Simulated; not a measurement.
# Elastic constants of NbB$_{2}$ (P6/mmm), step by step

```yaml
crystal:
  lattice:
    - [3.09561, 0.00000, 0.00000]
    - [-1.54780, 2.68087, 0.00000]
    - [0.00000, 0.00000, 3.28957]
  atoms:
    - { symbol: Nb, position: [0.00000, 0.00000, 0.00000] }
    - { symbol: B, position: [0.33333, 0.66667, 0.50000] }
    - { symbol: B, position: [0.66667, 0.33333, 0.50000] }
```

Computed, not measured; unless marked otherwise by PBEsol, all-electron LAPW, scalar-relativistic. k mesh 14×14×12, Fermi-Dirac smearing of 0.080 eV, basis error target 0.5 meV/atom. The cell was relaxed by PAW under this functional. The structure is one entry of a database and needn't be the stable phase.

The cell is hexagonal and carries a residual pressure of -0.05 GPa at this level. Each strain component that symmetry leaves independent is applied at ±0.005, the ions relax wherever a strain frees them, and the stress (tension positive, GPa) is read. Shears are engineering strains, γ = 2ε.

| strain | size | σxx | σyy | σzz | σyz | σxz | σxy |
| --- | --- | --- | --- | --- | --- | --- | --- |
| xx | -0.005 | -3.1178 | -0.5399 | -0.9487 | 0.0000 | 0.0000 | 0.0000 |
| xx | +0.005 | 3.1264 | 0.6251 | 0.9750 | 0.0000 | 0.0000 | 0.0000 |
| zz | -0.005 | -0.9230 | -0.9230 | -2.3535 | 0.0000 | 0.0000 | 0.0000 |
| zz | +0.005 | 1.0002 | 1.0002 | 2.3392 | 0.0000 | 0.0000 | 0.0000 |
| yz | -0.005 | 0.0508 | 0.0379 | 0.0173 | -1.1874 | 0.0000 | 0.0000 |
| yz | +0.005 | 0.0508 | 0.0379 | 0.0173 | 1.1874 | 0.0000 | 0.0000 |

A central difference gives one constant, for example C11 ≈ (3.1264 − (-3.1178))/(0.01) = 624.4 GPa; the program then imposes the crystal's symmetry on the whole matrix.

What are the independent elastic constants?

C11 = 624.4, C12 = 116.5, C13 = 192.3, C33 = 469.3, C44 = 237.5 GPa.

Is the crystal stable against homogeneous strain?

The least eigenvalue of the 6×6 matrix is 237.5 GPa, so yes.

What moduli does a random aggregate of grains have?

Voigt and Reuss bounds: B from 300.7 to 302.3 and G from 218.1 to 226.9 GPa; their means are B = 301.5 and G = 222.5 GPa. Then E = 9BG/(3B + G) = 535.7 GPa, ν = (3B − 2G)/(6B + 2G) = 0.204 and B/G = 1.36, on the brittle side of Pugh's 1.75 (a rule of thumb).

With the density of 6.966 g/cm³, how fast does sound travel, and what Debye temperature follows?

| direction | slow (m/s) | middle (m/s) | fast (m/s) |
| --- | --- | --- | --- |
| x | 5839 | 6038 | 9468 |
| y | 5839 | 6038 | 9468 |
| z | 5839 | 5839 | 8208 |

The mean of v⁻³ over directions and branches gives v_m = 6224 m/s and θ_D = (ħ/k_B) v_m (6π²n)^(1/3) = 887 K, n being atoms per volume. Young's modulus spans 369 to 578 GPa over directions, and the universal anisotropy index is 0.21.

How far do the constants move if PAW replaces LAPW in the same cell?

| constant | LAPW (GPa) | PAW (GPa) | difference |
| --- | --- | --- | --- |
| C11 | 624.4 | 624.2 | -0.2 |
| C12 | 116.5 | 116.7 | 0.2 |
| C13 | 192.3 | 192.4 | 0.1 |
| C33 | 469.3 | 469.2 | -0.1 |
| C44 | 237.5 | 237.3 | -0.2 |

Known limits: responses of metals move with mesh and smearing; the frozen-core PAW files of the compared runs were fitted under PBE, their cores solved anew for this functional.

Of two timed runs behind this (PBEsol elastic-constant; inputs of 3 atoms), the shorter needed 74 s of wall time and the longer 7.9 min, on 2 threads of Arm Neoverse V2. Launch command: `dft run input.yaml --threads 2 --pin off --max-ram 5120MiB --backend cpu --events-out ev --progress --plain --runs-dir out`. The hosts were shared, so the times are rough. The program was a development build.
